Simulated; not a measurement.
# Ir on several prototypes: ranking of structure types by relaxed energy in Python

Aim: a ranking of structure types by relaxed energy, for Ir on several prototypes, run from a script.

Computed with the Python package of the program. Level of theory: DFT r2SCAN, plane waves, PAW.

## 1. Starting point

Ir Fd-3m: It takes space group Fd-3m (No. 227, cubic). The conventional cell has a = 5.270 Å, b = 5.270 Å, c = 5.270 Å, α = 90.00°, β = 90.00°, γ = 90.00°. Ir (site symmetry -43m) has 4 Ir at 2.28 Å as nearest neighbours.

Ir P6_3/mmc: Symmetry: P6_3/mmc, No. 194, hexagonal system. The conventional cell has a = 2.710 Å, b = 2.710 Å, c = 4.425 Å, α = 90.00°, β = 90.00°, γ = 120.00°. Ir (site symmetry -6m2) has 12 Ir at 2.71 Å as nearest neighbours.

Ir Fm-3m: Symmetry: Fm-3m, No. 225, cubic system. Conventional cell: a = 3.830 Å, b = 3.830 Å, c = 3.830 Å, α = 90.00°, β = 90.00°, γ = 90.00°. Ir (site symmetry m-3m) is surrounded by 12 Ir at 2.71 Å.

Ir Im-3m: It takes space group Im-3m (No. 229, cubic). Conventional cell: a = 3.040 Å, b = 3.040 Å, c = 3.040 Å, α = 90.00°, β = 90.00°, γ = 90.00°. Ir (site symmetry m-3m) has 8 Ir at 2.63 Å as nearest neighbours.

The script holds or builds the structure itself.

## 2. Script

ir.py

```python
"""Structural preference of Ir among simple prototypes."""

import warnings

import dft as az
import numpy as np
import spglib
from tabulate import tabulate

ECUT = 550
KSPACING = 0.14
OCCUPATIONS = "cold"
WIDTH_EV = 0.1


def diamond(first, a):
    return (
        az.Lattice.fcc(a)
        .space_group(227, origin_choice=1)
        .atom(first, (0, 0, 0))
        .primitive()
    )


def hcp(first, a):
    return (
        az.Lattice.from_parameters(a, a, 1.633 * a, alpha=90, beta=90, gamma=120)
        .space_group(194)
        .atom(first, (1 / 3, 2 / 3, 0.25))
    )


def fcc(first, a):
    return (
        az.Lattice.fcc(a)
        .space_group(225)
        .atom(first, (0, 0, 0))
        .primitive()
    )


def bcc(A, a):
    return az.Crystal.bcc(A, a=a)


def compute(name, crystal):
    calc = (
        crystal.calculation()
        .functional(az.Functional.R2SCAN)
        .basis(ECUT)
        .kpoints(spacing=KSPACING)
        .occupations(OCCUPATIONS, width=WIDTH_EV)
        .stress()
        .band_table()
    )
    calc = calc.relax(force_tolerance=0.01, max_steps=60, cell=True)
    return calc.run()

def relaxed_twice(name, crystal):
    # the second pass draws mesh and plane waves anew for the relaxed cell
    first = compute(name, crystal)
    again = az.Crystal(lattice=az.Lattice.of(first.lattice.cell_ang))
    for site in first.report["lattice"]["sites"]:
        again = again.atom(site["symbol"], site["position_frac"])
    return compute(name, again)


def space_group(outcome):
    sites = outcome.report["lattice"]["sites"]
    kinds = sorted({site["symbol"] for site in sites})
    cell = (outcome.lattice.cell_ang, [site["position_frac"] for site in sites], [kinds.index(site["symbol"]) for site in sites])
    return spglib.get_spacegroup(cell, symprec=0.01)


def volume_per_atom(outcome):
    return abs(np.linalg.det(outcome.lattice.cell_ang)) / len(outcome.lattice.sites)

# a is a first guess in angstrom
warnings.simplefilter("ignore", az.DeckWarning)

phases = {}
phases["diamond"] = diamond("Ir", 5.27)
phases["hcp"] = hcp("Ir", 2.71)
phases["fcc"] = fcc("Ir", 3.83)
phases["bcc"] = bcc("Ir", 3.04)

done = {}
for name, crystal in phases.items():
    try:
        done[name] = relaxed_twice(name, crystal)
    except az.NonConvergedError as error:
        print(name, "did not converge:", str(error)[:120])

energy = {name: o.report["energy_sigma0_ev"] / len(o.lattice.sites) for name, o in done.items()}
lowest = min(energy.values())
rows = [(name, len(o.lattice.sites), 1000 * (energy[name] - lowest), space_group(o), volume_per_atom(o)) for name, o in done.items()]
rows.sort(key=lambda row: row[2])
print(tabulate(rows, headers=["phase", "atoms", "dE (meV/atom)", "space group", "V (A^3/atom)"], floatfmt=".4f", tablefmt="simple"))
```

## 3. The input behind the calls

The package turns the script's settings into the engine's input (first run):

```yaml
crystal:
  lattice:
    bravais: fcc
    a: 5.27
  space_group: 227
  setting:
    origin_choice: 1
  atoms:
    - { symbol: Ir, position: [0.0, 0.0, 0.0] }
  reduce_to_primitive: true
basis:
  ecutwfc: 550.0
kpoints:
  mp_grid:
    kspacing: 0.14
hamiltonian:
  xc: r2scan
scf:
  occupations:
    method: cold
    width: 0.1
relax:
  f_tol: 0.01
  max_steps: 60
  cell: {}
output:
  stress: true
  eigenvalues: true
```

## 4. The run

The run is started by

```sh
python ir.py
```

**Question.** Which of these structures comes out lowest, and how far apart are they?

The runs gave:

| quantity | value |
| --- | --- |
| runs compared | 8 |
| lowest | run 5 (Fm-3m) |
| next above it by | 0.0 meV/atom |

By space group at the end of each run: Fm-3m (+0 meV an atom, 14.2 Å³), P6_3/mmc (+89 meV an atom, 14.3 Å³), Im-3m (+702 meV an atom, 14.7 Å³) and Fd-3m (+1011 meV an atom, 21.1 Å³). Against the measured lattice constant a of Ir, 3.837 Å (powder; “Phase stability and electronic structure of iridium metal at the megabar range”, 2019, pmc:6586894), the calculated 3.844 Å is off by +0.2 %. 2 values of this kind are on record in papers (3.837 to 3.838 Å); this one was drawn at random among those near their median, those with a stated uncertainty first. That is the cell relaxed with r2SCAN, without thermal expansion or zero-point motion. In run 5, over 2 moves the cell grew by 1.1 % in volume, and the space group stayed Fm-3m. Run 8: After 0 moves the largest shift is 0.000 Å, of atom 1 (Ir). The start was already close to the minimum. Spin-orbit coupling, which matters for elements this heavy, is left out. The cells are built on prototypes, so they need not be phases found in nature. Rows bear the name of their start, and a relaxation keeps or raises the symmetry. Differences under 10 to 15 meV an atom lie within the error of mesh and functional.

**Sources of the measured values.**

Iridium (fcc metal, Fm-3m): electronic spectra and dielectric response

Iridium is a face-centred cubic metal held together largely by a broad, partly filled 5d band that crosses the Fermi level, so its low-energy optical response joins free-carrier and interband parts. Reflectivity of a sputtered polycrystalline film on oxidised silicon at room temperature, analysed by Kramers–Kronig transformation and Drude–Lorentz fitting, gives a bound-charge dielectric constant at zero frequency of 48 ± 10 [3]. This excludes the Drude term and corresponds to the interband part of a calculated response. Because the crystal is cubic, the film gives the same optical information as a single crystal [3]. The interband absorption peaks include those at 1.0, 1.9, 3.1 and 4.2 eV; they are assigned to transitions from occupied to empty 5d bands with the help of a calculated density of states [3].

Valence-band photoemission on iridium powder places the d-band centre at −3.99 eV relative to the Fermi level [4]. The spectrum samples occupied states only, so a centre taken over the whole d band would lie higher.

The empty 5d states appear at the L₃ edge. The fitted white-line maximum of a powder at room temperature is at 11218.1 ± 0.1 eV [1], while the first derivative for a metal foil gives a threshold of 11215.8 eV [2]. The two mark different points of the edge and need not coincide.

For the metallic component of the 4f₇/₂ and 4f₅/₂ core levels, photoemission gives about 61.0 and 64.0 eV in an anodised Ir(Ni) film on glassy carbon [5], and 60.8 and 63.8 eV in a partly oxidised film grown by atomic layer deposition on NiO/Ni/ZrO₂/n-Si [6]. The spin-orbit splitting is 3.0 eV in both.

Sources

[1] "Spin-Orbit Coupling in Iridium-Based 5d Compounds Probed by X-ray Absorption Spectroscopy" (2012, arXiv:1205.6540)
[2] "Iridium Single Atoms to Nanoparticles: Nurturing the Local Synergy with Cobalt‐Oxide Supported Palladium Nanoparticles for Oxygen Reduction Reaction" (2024, doi:10.1002/advs.202404076)
[3] "Dielectric constants of Ir, Ru, Pt, and IrO2: Contributions from bound charges" (2006, arXiv:cond-mat/0607027)
[4] "Sub-10-nm-sized Au@AuxIr1−x metal-core/alloy-shell nanoparticles as highly durable catalysts for acidic water splitting" (2024, doi:10.1093/nsr/nwae056)
[5] "Oxygen Evolution Reaction at IrO2/Ir(Ni) Film Electrodes Prepared by Galvanic Replacement and Anodization: Effect of Precursor Ni Film Thickness" (2019, doi:10.3390/molecules24112095)
[6] "Atomically dispersed iridium catalysts on silicon photoanode for efficient photoelectrochemical water splitting" (2023, doi:10.1038/s41467-023-36335-0)

From “Phase stability and electronic structure of iridium metal at the megabar range”, 2019, pmc:6586894, for a powder of Ir: lattice constant a 3.837 ± 0.001 Å.

Timing: 9 timed runs behind this took 19 s to 7 min of wall time each (median 48 s), on one thread of Arm Neoverse V1. The hosts were shared, so the times are rough. The program was a development build.
